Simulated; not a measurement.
# Barrier of one jump, F in AlP

Method: DFT PBEsol, scalar-relativistic, plane waves, PAW. Settings: 420 eV cutoff, 2×2×2 k-mesh, shifted by half a step, Gaussian smearing of 0.02 eV, no spin polarisation.

In a supercell of 32 host sites with charge -1, interstitial F hops to an equivalent place, moving 3.70 Å between the relaxed ends. Climbing-image nudged elastic band at fixed cell with images 0 (start) to 6 (end), the path measured over all atoms, converged to 0.05 eV/Å; the order of the saddle wasn't checked, and the small cell leaves errors of about a tenth of an eV.

Start:

```yaml
crystal:
  lattice:
    - [5.47113, -5.47113, -5.47113]
    - [-5.47113, -5.47113, 5.47113]
    - [-5.47113, 5.47113, -5.47113]
  atoms:
    - { symbol: Al, position: [0.24723, 0.24725, 0.49567] }
    - { symbol: Al, position: [0.24721, 0.49565, 0.24723] }
    - { symbol: Al, position: [0.25304, 0.74996, 0.00164] }
    - { symbol: Al, position: [0.99823, 0.25562, 0.74996] }
    - { symbol: Al, position: [0.25306, 0.00164, 0.74995] }
    - { symbol: Al, position: [0.00166, 0.49831, 0.49831] }
    - { symbol: Al, position: [0.99820, 0.74996, 0.25561] }
    - { symbol: Al, position: [0.74994, 0.25266, 0.99811] }
    - { symbol: Al, position: [0.98006, 0.97916, 0.97915] }
    - { symbol: Al, position: [0.75083, 0.52204, 0.74982] }
    - { symbol: Al, position: [0.75084, 0.74983, 0.52219] }
    - { symbol: Al, position: [0.49274, 0.24420, 0.24420] }
    - { symbol: Al, position: [0.74993, 0.99809, 0.25267] }
    - { symbol: Al, position: [0.50185, 0.50188, 0.00475] }
    - { symbol: Al, position: [0.50537, 0.74992, 0.74992] }
    - { symbol: Al, position: [0.50182, 0.00472, 0.50185] }
    - { symbol: P, position: [0.00000, 0.24950, 0.49933] }
    - { symbol: P, position: [0.00000, 0.49934, 0.24949] }
    - { symbol: P, position: [0.00939, 0.75016, 0.01202] }
    - { symbol: P, position: [0.74936, 0.26051, 0.75004] }
    - { symbol: P, position: [0.00944, 0.01206, 0.75018] }
    - { symbol: P, position: [0.74752, 0.48769, 0.48771] }
    - { symbol: P, position: [0.74936, 0.75004, 0.26059] }
    - { symbol: P, position: [0.50043, 0.25034, 0.99968] }
    - { symbol: P, position: [0.74740, 0.00572, 0.00574] }
    - { symbol: P, position: [0.49140, 0.49416, 0.75015] }
    - { symbol: P, position: [0.49136, 0.75013, 0.49414] }
    - { symbol: P, position: [0.23952, 0.24020, 0.24020] }
    - { symbol: P, position: [0.50043, 0.99968, 0.25033] }
    - { symbol: P, position: [0.25062, 0.50017, 0.00054] }
    - { symbol: P, position: [0.25080, 0.75004, 0.75004] }
    - { symbol: P, position: [0.25062, 0.00054, 0.50016] }
    - { symbol: F, position: [0.76089, 0.74922, 0.74913] }
```

Atom 33 jumps to (-4.035, -6.779, -6.780) Å.

**Question.** Give the energy along the band and the structure at its top.

**Answer.**
| image | path (Å) | E − E(0) (eV) | F x (Å) | F y (Å) | F z (Å) | force on F (eV/Å) |
| --- | --- | --- | --- | --- | --- | --- |
| 0 | 0.00 | 0.000 | -4.035 | -4.163 | -4.162 | 0.01 |
| 1 | 0.74 | 0.344 | -3.758 | -4.540 | -4.540 | 0.93 |
| 2 | 1.47 | 1.133 | -3.471 | -4.993 | -4.993 | 0.80 |
| 3 | 2.20 | 1.428 | -3.337 | -5.471 | -5.471 | 0.01 |
| 4 | 2.94 | 1.133 | -3.471 | -5.950 | -5.950 | 0.80 |
| 5 | 3.67 | 0.344 | -3.758 | -6.402 | -6.402 | 0.93 |
| 6 | 4.41 | 0.000 | -4.035 | -6.779 | -6.780 | 0.01 |

Barrier 1.43 eV. Image 3:
```yaml
crystal:
  lattice:
    - [5.47113, -5.47113, -5.47113]
    - [-5.47113, -5.47113, 5.47113]
    - [-5.47113, 5.47113, -5.47113]
  atoms:
    - { symbol: Al, position: [0.24853, 0.24866, 0.49445] }
    - { symbol: Al, position: [0.24853, 0.49445, 0.24866] }
    - { symbol: Al, position: [0.24390, 0.75516, 0.00756] }
    - { symbol: Al, position: [0.00000, 0.27570, 0.74751] }
    - { symbol: Al, position: [0.24390, 0.00756, 0.75516] }
    - { symbol: Al, position: [0.00000, 0.50629, 0.50629] }
    - { symbol: Al, position: [0.00000, 0.74751, 0.27570] }
    - { symbol: Al, position: [0.75147, 0.24592, 0.00013] }
    - { symbol: Al, position: [0.00000, 0.97243, 0.97243] }
    - { symbol: Al, position: [0.75610, 0.51126, 0.76366] }
    - { symbol: Al, position: [0.75610, 0.76366, 0.51126] }
    - { symbol: Al, position: [0.50183, 0.25440, 0.25440] }
    - { symbol: Al, position: [0.75147, 0.00013, 0.24592] }
    - { symbol: Al, position: [0.50000, 0.49986, 0.99986] }
    - { symbol: Al, position: [0.49817, 0.75257, 0.75257] }
    - { symbol: Al, position: [0.50000, 0.99986, 0.49986] }
    - { symbol: P, position: [0.00000, 0.25540, 0.49403] }
    - { symbol: P, position: [0.00000, 0.49403, 0.25540] }
    - { symbol: P, position: [0.00000, 0.74349, 0.03459] }
    - { symbol: P, position: [0.74547, 0.25420, 0.75040] }
    - { symbol: P, position: [0.00000, 0.03459, 0.74349] }
    - { symbol: P, position: [0.74769, 0.50476, 0.50476] }
    - { symbol: P, position: [0.74547, 0.75040, 0.25420] }
    - { symbol: P, position: [0.50327, 0.25166, 0.00366] }
    - { symbol: P, position: [0.75844, 0.99577, 0.99577] }
    - { symbol: P, position: [0.49673, 0.50038, 0.74838] }
    - { symbol: P, position: [0.49673, 0.74838, 0.50038] }
    - { symbol: P, position: [0.24156, 0.23733, 0.23733] }
    - { symbol: P, position: [0.50327, 0.00366, 0.25166] }
    - { symbol: P, position: [0.25453, 0.50873, 0.00493] }
    - { symbol: P, position: [0.25231, 0.75707, 0.75707] }
    - { symbol: P, position: [0.25453, 0.00493, 0.50873] }
    - { symbol: F, position: [0.00000, 0.80495, 0.80495] }
```

Cost: 1 run of about 8.3 core-minutes, on AMD EPYC 9R45 (Zen 5) (shared hosts).